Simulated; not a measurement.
Take a crystal in which Cl has been replaced by Br on all its sites, with the cell rescaled by a rough guess (in some cases also distorted within its space group) and nothing relaxed:

```yaml
crystal:
  lattice:
    - [0.00000, 3.47988, 3.47988]
    - [3.47988, 0.00000, 3.47988]
    - [3.47988, 3.47988, 0.00000]
  atoms:
    - { symbol: Cs, position: [0.00000, 0.00000, 0.00000] }
    - { symbol: Br, position: [0.50000, 0.50000, 0.50000] }
```

These are results of DFT PBE, scalar-relativistic, plane waves, PAW, not measurements.

Settings: cutoff 420 eV, Γ-centred mesh 6×6×6 on the computed 2-atom cell, Gaussian smearing of 0.02 eV; no spin polarisation.

(1) Will this cell want to expand or contract, and how hard?

(2) Is it a metal on this mesh?

(3) What is its energy against the elements in their standard states?

Spin-orbit coupling is left out, which matters for the bands of heavy elements.

## Answers

(1) The pressure is 3.0 GPa (positive in compression), so the cell would expand.

(2) No: the gap is 4.72 eV, the least direct gap 4.75 eV.

(3) -1.745 eV/atom at this unrelaxed geometry, with the elements in the same functional.

This rock-salt form isn't the usual stable structure of the compound.

Timing: 3 timed runs behind this needed 3.4 to 11 s of wall time each, on one thread (processor not recorded). Among them: PBE single point, 3.4 s. The program was a development build.
